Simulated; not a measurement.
TaN:

```
CELL_PARAMETERS angstrom
3.05000 0.00000 0.00000
-1.52500 2.64138 0.00000
0.00000 0.00000 4.94000
ATOMIC_POSITIONS crystal
Ta 0.33333 0.66667 0.00000
Ta 0.66667 0.33333 0.50000
N 0.33333 0.66667 0.38500
N 0.66667 0.33333 0.88500
```

```yaml
Program: an electronic-structure code
Task: single point
Functional: PBE
Potentials_or_basis: built-in PAW
Cutoff: "420 eV (not typed: the program's choice for these potentials)"
k_mesh: 10 × 10 × 6
Occupations: fermi-dirac, width 0.05 eV
Spin: no spin polarisation
```

On this cell: pressure 137.1 GPa; largest force 2.391 eV/Å; band gap on the k mesh none (metal or under the smearing width).

The same run follows on a disturbed copy (atoms moved at random, drawn with an rms of 0.05 Å):

```
CELL_PARAMETERS angstrom
3.05000 0.00000 0.00000
-1.52500 2.64138 0.00000
0.00000 0.00000 4.94000
ATOMIC_POSITIONS crystal
Ta 0.33436 0.66716 0.00517
Ta 0.65339 0.32095 0.48991
N 0.31934 0.65139 0.38280
N 0.67474 0.32995 0.88397
```

Task: What does the disturbed cell give?

Result: The energy (extrapolated to zero smearing) moves by +20.4 meV/atom; pressure 138.0 GPa; largest force 3.604 eV/Å; band gap on the k mesh none (metal or under the smearing width).

Forces on the atoms (eV/Å):
```
Ta   0.775 -0.385  1.151
Ta   0.149 -0.138  3.439
N   -0.120  0.207 -1.090
N   -0.803  0.316 -3.499
```

Stress tensor (GPa, compression positive):
```
146.30   3.30   2.23
  3.30 147.66  -1.35
  2.23  -1.35 119.94
```

Caveats: the pressure on the cell as given is tens of GPa (some runs); forces of over 1 eV/Å show positions far from the minimum, so gaps and moduli don't describe the material at rest (some runs); the cell as given lies far from equilibrium (some runs).

Run times: of two timed runs behind this (PBE single point; inputs of 4 atoms), the shorter needed 2.5 s of wall time and the longer 13 s, on one thread of Intel Xeon at 2.3 GHz. Launch command: `dft run input.yaml --threads 1 --pin off --max-ram 3584MiB --backend cpu --events-out ev --progress --plain --runs-dir out`. The hosts were shared, and the program was a development build.
